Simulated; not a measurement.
Single points with PBE, PAW, spin-restricted, at the geometries given.

Task: Which of them gave these results: no gap, pressure -1.2 GPa, largest force 0.27 eV/Å, largest positive Bader charge +2.42 e?
A.
PaCl4 (420 eV, 5×5×5 mesh on the cell that ran, as a rule the primitive one, cold 0.021 eV)
```
Cl Pa
1.0
    -4.24638    4.24638    3.79219
     4.24638   -4.24638    3.79219
     4.24638    4.24638   -3.79219
Cl Pa
8 2
Cartesian
  4.2464 0.4841 2.2374
  1.6391 2.1232 4.1335
  4.2464 3.7623 2.2374
  -1.6391 2.1232 4.1335
  0.0000 3.7623 1.5548
  5.8855 2.1232 -0.3413
  0.0000 0.4841 1.5548
  2.6073 2.1232 -0.3413
  4.2464 -2.1232 2.8441
  0.0000 6.3696 0.9480
```
B.
TiPbO3 (420 eV, 5×5×7 mesh on the cell that ran, as a rule the primitive one, fermi-dirac 0.1 eV)
Space group Pm-3m (No. 221). a = 3.965 Å, b = 3.965 Å, c = 3.965 Å, α = 90.00°, β = 90.00°, γ = 90.00°
| atom | site | symmetry | x | y | z |
| --- | --- | --- | --- | --- | --- |
| Pb | 1a | m-3m | 0.0000 | 0.0000 | 0.0000 |
| Ti | 1b | m-3m | 0.5000 | 0.5000 | 0.5000 |
| O | 3c | 4/mm.m | 0.0000 | 0.5000 | 0.5000 |
C.
KAuS (420 eV, 5×5×4 mesh on the cell that ran, as a rule the primitive one, fermi-dirac 0.0123 eV)
```cif
data_structure
_symmetry_space_group_name_H-M 'Cmcm'
_symmetry_Int_Tables_number 63
_cell_length_a 6.3991
_cell_length_b 7.9685
_cell_length_c 6.6184
_cell_angle_alpha 90.000
_cell_angle_beta 90.000
_cell_angle_gamma 90.000
_cell_volume 337.48
loop_
_atom_site_label
_atom_site_type_symbol
_atom_site_symmetry_multiplicity
_atom_site_Wyckoff_symbol
_atom_site_fract_x
_atom_site_fract_y
_atom_site_fract_z
_atom_site_occupancy
K1 K 4 c 0.50000 0.87300 0.25000 1
Au1 Au 4 a 0.00000 0.00000 0.00000 1
S1 S 4 c 0.50000 0.29200 0.25000 1
```

Result: A. The others gave TiPbO3: gap 1.77 eV, 0.3 GPa; KAuS: gap 2.17 eV, 0.2 GPa.

Origins: TiPbO3, a database entry at a rescaled volume; PaCl4, a database entry at a rescaled volume; KAuS, a database entry at a rescaled volume. Caveats for one or more cells: no spin-orbit coupling, which can shift this gap by tenths of an eV; many states at the Fermi level without spin polarisation, so a magnetic state may lie lower; the Fermi level lies in a narrow band between gaps, which spin or distortion may split.

Time and hardware: 3 timed runs behind this (inputs of 6 to 10 atoms) took 51 s to 2.3 min of wall time each, on one thread (processor not recorded). The program was a development build.
